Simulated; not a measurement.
## What DFT gives for HfIr3

```
Ir Hf
1.0
     3.88785    0.00000    0.00000
     0.00000    3.88785    0.00000
     0.00000    0.00000    3.88785
Ir Hf
3 1
Direct
  0.00000 0.50000 0.50000
  0.50000 0.00000 0.50000
  0.50000 0.50000 0.00000
  0.00000 0.00000 0.00000
```

Method: PBE, no spin polarisation; PAW, plane waves to 420 eV, 9×9×9 Γ-centred mesh, fermi-dirac occupations (width 0.0414 eV), atoms fixed.

Q: What does the stress say?

A: The pressure is 19.6 GPa (compression positive), so with the atoms held at these fractions the cell would first expand.

Q: Describe some of the short contacts.

A: Ir–Ir at 2.75 Å: least valence density 0.43 e/Å³ and ELF 0.38 there. Ir–Hf at 2.75 Å: least valence density 0.36 e/Å³ and ELF 0.23 there. These are pseudo-fields; inside the PAW spheres they differ from the all-electron ones.

Q: Is it stable against the elements?

A: -0.71 eV an atom against the elements' usual phases (free molecules for gases, crystals otherwise, with no correction for O₂ or N₂), so it is bound against them; other compounds may still compete. Relaxing would lower it.

Q: What happens at the Fermi level?

A: It is a metal, with about 2.8 states/eV a cell as the mean within 0.25 eV of the Fermi level, mostly Ir d (76 %).

Q: Give the Bader charges.

A: Bader charges in e: Hf +1.75, Ir -0.58. In the mean Hf gives up most and Ir takes most.

Origin: a database entry at a rescaled volume. Caveats: atoms or cell far from equilibrium.

Timing: the run behind this (4 atoms in its input) took 46 s of wall time on one thread (processor not recorded). The program was a development build.
